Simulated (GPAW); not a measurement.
# HfS2 (P-3m1) in GPAW: further runs, part 3 of 3

GPAW 26.7.0. Earlier steps stand in the parts before.

**5. Band structure, PBEsol**

run.py reads:

```python
from ase.dft.bandgap import bandgap
from ase.io import read, write
from ase.units import GPa
from gpaw import GPAW, PW, setup_paths

setup_paths.insert(0, '.')

atoms = read('HfS2.xyz')

calc = GPAW(mode=PW(600),
            xc='PBEsol',
            kpts={'size': (8, 8, 5), 'gamma': True},
            occupations={'name': 'fermi-dirac', 'width': 0.05},
            nbands=24,
            convergence={'density': 1e-05, 'energy': 1e-05},
            maxiter=150,
            txt='gpaw.txt')
atoms.calc = calc
energy = atoms.get_potential_energy()
forces = atoms.get_forces()
stress = atoms.get_stress()
calc.write('gs.gpw')
write('result.traj', atoms)
print(f'Energy: {energy:.6f} eV')
print('Forces (eV/A):')
print(forces.round(4))
print('Stress (GPa):', (stress / GPa).round(3))
print('Fermi level:', round(calc.get_fermi_level(), 4), 'eV')
print(f'Gap: {bandgap(calc)[0]:.4f} eV, direct: {bandgap(calc, direct=True)[0]:.4f} eV')

path = atoms.cell.bandpath('GMKGALHA,LM,KH', npoints=80, eps=1e-4)
bs_calc = calc.fixed_density(kpts=path, symmetry='off', nbands=38,
                             convergence={'bands': 'CBM+6.0', 'eigenstates': 1e-6}, txt='bands.txt')
bs = bs_calc.band_structure()
bs.write('bs.json')
print(f'Gap on the path: {bandgap(bs_calc)[0]:.4f} eV')
```

HfS2.xyz reads:

```xyz
3
Lattice="3.6396641800 0.0000000000 0.0000000000 -1.8198320900 3.1520416411 0.0000000000 0.0000000000 0.0000000000 6.0555624700" Properties=species:S:1:pos:R:3 pbc="T T T"
Hf     0.0000000000      0.0000000000      0.0000000000
S     -0.0000000002      2.1013610942      1.4294031071
S      1.8198320902      1.0506805469      4.6261593629
```

Potentials or basis: PAW data sets generated in the run's folder for this functional, pw.

Run with:

```
$ gpaw-setup -f PBEsol Hf S
$ OMP_NUM_THREADS=1 python run.py
```

gpaw.txt:

```text
__  _  _
 | _ |_)|_||  |
 |__||  | ||/\| - 26.7.0

Input parameters:
  mode=PW(ecut=600.0),
  convergence={'density': 1e-05, 'energy': 1e-05},
  kpts=MonkhorstPack(size=(8, 8, 5), gamma=True),
  maxiter=150,
  nbands=24,
  occupations=Occupations(name='fermi-dirac', width=0.05),
  xc=XC(name='PBEsol')

Diagonalizing LCAO Hamiltonian
Converting LCAO to pw mode

            S

        S

       Hf

Atoms  # Å, Bohr magnetons
|   | symbol |         x |        y |        z |    initial magnetic moments |
|---|--------|-----------|----------|----------|-----------------------------|
| 0 |     Hf |  0.000000 | 0.000000 | 0.000000 | ( 0.0000,  0.0000,  0.0000) |
| 1 |      S | -0.000000 | 2.101361 | 1.429403 | ( 0.0000,  0.0000,  0.0000) |
| 2 |      S |  1.819832 | 1.050681 | 4.626159 | ( 0.0000,  0.0000,  0.0000) |

Unit cell  # Å
| periodic |         x |        y |        z |  lengths |     angles |
[... 173 lines left out ...]
  Zero:             -0.226090
  External:          0.000000
  Xc:              -18.347273
  Entropy:          -0.000001
  Spinorbit:         0.000000
  ----------------------------
  Free energy:     -21.550501
  Extrapolated:    -21.550501

dipole moment: (-6.619305, -11.464973, -22.025997)  # |e|*Ang

Fermi level: 5.299
Eigenvalues  # (at kpt = [0.000, 0.000, 0.000])
| band index |      eig [eV] | occ [0-2] |
|------------|---------------|-----------|
|          0 |       -57.092 |     2.000 |
|        ... |               |           |
|          4 |        -8.260 |     2.000 |
|          5 |        -6.593 |     2.000 |
|          6 |         0.148 |     2.000 |
|          7 |         1.976 |     2.000 |
|          8 |         1.976 |     2.000 |
|          9 |         4.673 |     2.000 |
[... 8 lines left out ...]
|         18 |        10.490 |     0.000 |
|         19 |        14.245 |     0.000 |
|        ... |               |           |
|         23 |        18.768 |     0.000 |

Gap: 1.122 eV
Transition (v -> c):
  (s=0, k=5, n=11, [0.12, 0.00, 0.00]) -> (s=0, k=39, n=12, [0.50, 0.50, 0.40])
Direct/indirect transitions are different
Direct gap: 1.836 eV
Transition at: (s=0, k=12, n=11, [0.25, 0.00, -0.20])

Forces  # eV/Ang
|        x |        y |        z |
|----------|----------|----------|
|  0.00000 |  0.00000 |  0.00000 |  # Hf   0
|  0.00000 | -0.00000 |  0.02082 |  # S    1
| -0.00000 |  0.00000 | -0.02082 |  # S    2

Stress tensor  # eV/Ang^3
|        x |         y |         z |
|----------|-----------|-----------|
| 0.011467 |  0.000000 |  0.000000 |
| 0.000000 |  0.011467 | -0.000000 |
| 0.000000 | -0.000000 |  0.001089 |

# Writing to gs.gpw (mode='')
```

bands.txt:

```text
Diagonalizing LCAO Hamiltonian
Converting LCAO to pw mode
convergence criteria:
- Maximum integral of absolute [eigenst]ate change: 1e-06 eV^2 / valence electron
maximum number of iterations: 150

SCF iterations
|iter     | |      energy | eigst |  dens |
|---------|-|-------------|-------|-------|
|iter:   1| |             | +0.97 |       |
[... 85 lines left out ...]
         [0.5       , 0.        , 0.        ],
         [0.33333333, 0.33333333, 0.        ],
         [0.33333333, 0.33333333, 0.08333333],
         [0.33333333, 0.33333333, 0.16666667],
         [0.33333333, 0.33333333, 0.25      ],
         [0.33333333, 0.33333333, 0.33333333],
         [0.33333333, 0.33333333, 0.41666667],
         [0.33333333, 0.33333333, 0.5       ]])),
  maxiter=150,
  nbands=38,
  occupations=Occupations(name='fermi-dirac', width=0.05),
  symmetry=Symmetry(point_group=False, time_reversal=False),
  xc=XC(name='PBEsol')
```

What came out:

| Item | Value |
| --- | --- |
| Free energy | -21.5505 eV |
| Pressure | -1.3 GPa |
| Largest force | 0.021 eV/Å |
| Band gap on the k mesh | 1.12 eV, indirect (least direct gap 1.84 eV) |
| Band gap along the path | 1.10 eV, indirect (least direct gap 1.90 eV) |

Forces in eV/Å, atoms in the order of the input:
```
Hf   0.000  0.000  0.000
S    0.000  0.000  0.021
S    0.000  0.000 -0.021
```

Levels at the corners of the path, in eV from the valence-band top:
| point | band 8 | band 9 | band 10 | band 11 | band 12 | band 13 | band 14 | band 15 | band 16 | band 17 |
| --- | --- | --- | --- | --- | --- | --- | --- | --- | --- | --- |
| Γ | -2.76 | -2.76 | -0.07 | -0.03 | -0.03 | 1.94 | 1.94 | 2.62 | 5.35 | 5.54 |
| M | -2.88 | -2.45 | -2.41 | -1.77 | -1.25 | 1.25 | 3.98 | 3.98 | 6.27 | 6.43 |
| K | -3.49 | -3.49 | -2.04 | -2.04 | -1.64 | 2.53 | 3.67 | 3.67 | 5.65 | 5.65 |
| Γ | -2.76 | -2.76 | -0.07 | -0.03 | -0.03 | 1.94 | 1.94 | 2.62 | 5.35 | 5.54 |
| A | -2.74 | -2.74 | -1.64 | -0.12 | -0.12 | 1.91 | 1.91 | 2.87 | 5.86 | 5.86 |
| L | -3.35 | -2.56 | -2.29 | -1.07 | -0.91 | 1.10 | 3.96 | 4.02 | 5.71 | 5.99 |
| H | -3.64 | -3.64 | -2.06 | -1.76 | -1.76 | 2.69 | 3.37 | 3.37 | 6.17 | 6.17 |
| A | -2.74 | -2.74 | -1.64 | -0.12 | -0.12 | 1.91 | 1.91 | 2.87 | 5.86 | 5.86 |
| L | -3.35 | -2.56 | -2.29 | -1.07 | -0.91 | 1.10 | 3.96 | 4.02 | 5.71 | 5.99 |
| M | -2.88 | -2.45 | -2.41 | -1.77 | -1.25 | 1.25 | 3.98 | 3.98 | 6.27 | 6.43 |
| K | -3.49 | -3.49 | -2.04 | -2.04 | -1.64 | 2.53 | 3.67 | 3.67 | 5.65 | 5.65 |
| H | -3.64 | -3.64 | -2.06 | -1.76 | -1.76 | 2.69 | 3.37 | 3.37 | 6.17 | 6.17 |

Caveat: spin-orbit coupling is left out, which moves the levels of the heavy elements; this functional lacks dispersion, which binds the layers, so the pressure and a relaxed spacing across them are unreliable.

**6. The runs side by side**

```tsv
level	potentials or basis	spin	k mesh	band points	spin axis theta (degrees)	spin axis phi (degrees)	soc after scf	gap on the mesh (eV)	pressure (GPa)	largest force (eV/Å)
PBE	GPAW PAW data sets (gpaw-data 1.2.1), pw	off	8 × 8 × 5	60	-	-	-	1.21	2.0	0.24
PBE	GPAW PAW data sets (gpaw-data 1.2.1), pw	SOC, no magnetisation	6 × 6 × 4	80	90	0	second variation	1.13	2.1	0.24
LDA	the program's PAW data sets (release 1.2.1) made for this functional, pw	off	8 × 8 × 5	60	-	-	-	1.06	-3.9	0.20
PBEsol	PAW data sets generated in the run's folder for this functional, pw	off	8 × 8 × 5	80	-	-	-	1.12	-1.3	0.02
```

Alike in all rows: task band structure; cell as given; cutoff (eV) 600; smearing fermi-dirac 0.05 eV.

Caveats: spin-orbit coupling is left out, which moves the levels of the heavy elements (some runs); this functional lacks dispersion, which binds the layers, so the pressure and a relaxed spacing across them are unreliable (some runs); spin-orbit coupling was added after a scalar SCF, so levels and gaps hold it while energy, forces, pressure and moments don't (some runs); this program's spin-orbit splittings come out too wide for heavy elements (some runs).

Absolute energies hang on the potentials; compare differences alone.

**7. Against experiment**

Step 2. Against the measured gap of HfS2, 1.96 eV (indirect; quoted in “Stress-Tuned Optical Transitions in Layered 1T-MX2 (M= Hf, Zr, Sn; X= S, Se) Crystals”, 2022, arxiv:2210.12074), the calculated 1.19 eV is off by -0.77 eV. Spin-orbit coupling on Hf is left out. The value is that of PBE, without temperature or zero-point motion. Semilocal functionals fall short of measured gaps as a rule. The cell is a database's relaxed one, not the measured one, which moves gaps too.

Step 3. Measured gap of HfS2: 1.96 eV (indirect; quoted in “Stress-Tuned Optical Transitions in Layered 1T-MX2 (M= Hf, Zr, Sn; X= S, Se) Crystals”, 2022, arxiv:2210.12074). This calculation gives 1.13 eV (-0.83 eV). The value is that of PBE, without temperature or zero-point motion. Semilocal functionals fall short of measured gaps as a rule. The cell is a database's relaxed one, not the measured one, which moves gaps too.

Step 4. A measured gap of HfS2 is 1.96 eV (indirect; quoted in “Stress-Tuned Optical Transitions in Layered 1T-MX2 (M= Hf, Zr, Sn; X= S, Se) Crystals”, 2022, arxiv:2210.12074); the calculated 1.03 eV misses it by -0.93 eV. Spin-orbit coupling on Hf is left out. The value is that of LDA, without temperature or zero-point motion. Semilocal functionals fall short of measured gaps as a rule. The cell is a database's relaxed one, not the measured one, which moves gaps too.

Step 5. Against the measured gap of HfS2, 1.96 eV (indirect; quoted in “Stress-Tuned Optical Transitions in Layered 1T-MX2 (M=Hf, Zr, Sn; X=S, Se) Crystals”, 2022, pmc:9565717), the calculated 1.10 eV is off by -0.86 eV. Spin-orbit coupling on Hf is left out. The value is that of PBEsol, without temperature or zero-point motion. Semilocal functionals fall short of measured gaps as a rule. The cell is a database's relaxed one, not the measured one, which moves gaps too.
